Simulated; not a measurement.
# GdZn: convergence with ecutrho ratio

Input of the first run (ecutrho ratio 4); the others differ in this setting and in those tied to it:

The input input.yaml:

```yaml
crystal:
  lattice:
    - [3.618, 0.0, 0.0]
    - [0.0, 3.618, 0.0]
    - [0.0, 0.0, 3.618]
  atoms:
    - { symbol: Gd, position: [0.006677, 0.001069, 0.012193], spin: 7.0 }
    - { symbol: Zn, position: [0.508837, 0.495605, 0.495433] }
hamiltonian:
  xc: r2scan
  pseudopotentials: { kind: paw }
magnetization:
  spin_polarized: true
kpoints:
  mp_grid: { grid: [5, 5, 5] }
scf:
  occupations: { method: methfessel_paxton, width: 0.1 }
output:
  forces: true
  stress: true
  eigenvalues: true
basis:
  ecutrho_ratio: 4
```

Potentials or basis: built-in PAW.

Launch:

```sh
$ dft run input.yaml --threads 2 --pin off --max-ram 5632MiB --backend cpu --events-out ev --progress --plain --runs-dir out
```

The cell isn't the ideal one: atoms moved at random, drawn with an rms of 0.05 Å.

Hardware: 2 threads of Arm Neoverse V1, on a shared host.

```
ecutrho ratio  energy less the tightest run, at zero smearing (meV/atom)  SCF cycles  CPU time (s)  peak memory (GiB)
            4                                                       0.08          18            76               0.58
            5                                                       0.05          18            78               0.61
            6                                                       0.03          18            86               0.72
            8                                                       0.02          18            95               0.82
           10                                                       0.01          18           110               0.96
           12                                                       0.00          18           110                1.1
```

Against the tightest run, the energy stays within 1 meV/atom from 4 on. The tightest run that finished is the yardstick and may itself not be fully converged.

Caveat, for the tightest run too: the magnetic or orbital state may not be the lowest; spin-orbit coupling is left out, which moves the levels of the heavy elements; without U or exact exchange the f levels are misplaced, which can shift volumes. The state reached can hang on the start; a lower one may exist.
